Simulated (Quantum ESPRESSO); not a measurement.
MnPd under changes of volume

One of the cells (14.837 Å³/atom); the others are scaled copies at fixed shape and fractional positions:

```
Pd Mn
1.0
     2.87700    0.00000    0.00000
     0.00000    2.87700    0.00000
     0.00000    0.00000    3.58500
Pd Mn
1 1
Direct
  0.50000 0.50000 0.50000
  0.00000 0.00000 0.00000
```

* Program: Quantum ESPRESSO 7.5
* Functional: LDA
* Potentials or basis: GBRV 1.5 LDA
* Cutoff: 612 eV
* Density cutoff: 4898 eV
* k mesh: 9 × 9 × 8
* Occupations: fermi-dirac, width 0.05 eV
* Spin: collinear spin, ferromagnetic start
* Starting moments: [0.0, 4.0] μB

```tsv
volume (Å³/atom)	energy over the lowest point (meV/atom)	pressure (GPa)	moment (μB per cell)
13.947	0.00	-2.2	4.19
14.243	6.06	-5.2	4.25
14.540	17.33	-8.0	4.30
14.837	33.49	-10.5	4.34
15.133	54.11	-12.7	4.37
15.430	?	?	?
15.727	107.06	-16.5	4.41
```

Q: What does the run at 15.430 Å³/atom give?

A: Energy over the lowest point 78.83 meV/atom; pressure -14.7 GPa; moment 4.39 μB per cell.

Worked out: A Birch-Murnaghan fit of order 3 (a polynomial in V^(-2/3)) to the other rows has its minimum at 13.79 Å³/atom, just outside them, with B0 = V·E''(V) = 153 GPa and B' = 3.2 at fixed shape and positions, which overstates the stiffness. It gives 78.72 meV/atom at 15.430 Å³/atom, against the run's 78.83, and -dE/dV = -14.3 GPa, against -14.7. A parabola through the other rows of the moment, of slope 0.0634 μB per Å³/atom there, gives 4.40 μB, against the run's 4.39.

Energies are extrapolated to zero smearing.

Run times: 7 timed runs behind this (LDA single point; inputs of 2 atoms) took 24 to 25 s of wall time each (median 25 s), on 2 MPI ranks of Intel Xeon Platinum 8488C (Sapphire Rapids). Launch command: `OMP_NUM_THREADS=1 mpirun -n 2 pw.x -nk 2 -in pw.in > pw.out`. The hosts were shared with other jobs.
